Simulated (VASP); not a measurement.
A run of VASP 6.6.1:

INCAR

```
SYSTEM = MgO2
ALGO     = Normal         ! electronic algorithm
EDIFF    = 1E-6           ! SCF threshold, eV
ENCUT    = 520            ! plane-wave cutoff, eV
GGA      = PS             ! functional
ISIF     = 2              ! what is computed and relaxed
ISMEAR   = -1             ! smearing method
LASPH    = .True.         ! aspherical terms in the spheres
LCHARG   = .True.         ! write CHGCAR
LELF     = .True.         ! ELF
LREAL    = Auto         
LVHAR    = .True.       
LWAVE    = .False.        ! write WAVECAR
NBANDS   = 57             ! bands
NELM     = 100            ! most SCF steps
PREC     = Accurate       ! precision mode
SIGMA    = 0.1034         ! smearing width, eV
```

The input KPOINTS:

```
Automatic mesh
0
Gamma
  2 2 2
  0.5 0.5 0.5
```

Contents of POSCAR:

```
MgO2
1.0
   -3.2517574285      3.7548060534      3.5399575539
   -3.2517574285     -3.7548060534     -3.5399575539
    1.6258787143     -4.6935075668      3.5399575539
Mg O
6 12
Direct
    0.1783841163      0.4677004658      0.3334832633
    0.4946482869      0.4513063974     -0.0079937255
    0.8367036378      0.5196797295      0.6587070002
    0.0148071869      0.0044591898      0.0276764702
    0.3364971904      0.0044373508      0.6983217241
    0.6392955650     -0.0387477688      0.2793540216
    0.6511222268      0.2628970025      0.9126559106
    0.0454529831      0.3337483887      0.6086560265
    0.3545629742      0.2688595135      0.2836292163
    0.5136362652      0.8006776575      0.5723877515
    0.8173305298      0.7371991604      0.1890888079
    0.1803550628      0.7563731791      0.9051683906
    0.8159977897      0.1897418953      0.0784237414
    0.1977699740      0.2213684950      0.8050013932
    0.4750789545      0.1496493595      0.4473113089
    0.6418479733      0.6717947373      0.7856880290
    0.9911697472      0.6901428724      0.4012352180
    0.2929842942      0.6853282725      0.1168206182
```

Potentials or basis: VASP PAW PBE potentials, release 64 (Mg, O).

Launch:

```sh
$ cat potpaw_PBE.64/Mg/POTCAR potpaw_PBE.64/O/POTCAR > POTCAR
$ mpirun -np 1 vasp_std > vasp.out
```

Hardware: 1 thread of Intel(R) Xeon(R) 6975P-C (Granite Rapids) (shared host).

How long does it take, and how much memory?

Run time: 84 s on 1 thread of Intel(R) Xeon(R) 6975P-C (Granite Rapids) (shared host), peak memory 0.31 GiB. Counts: scf iterations 16, k points 4.
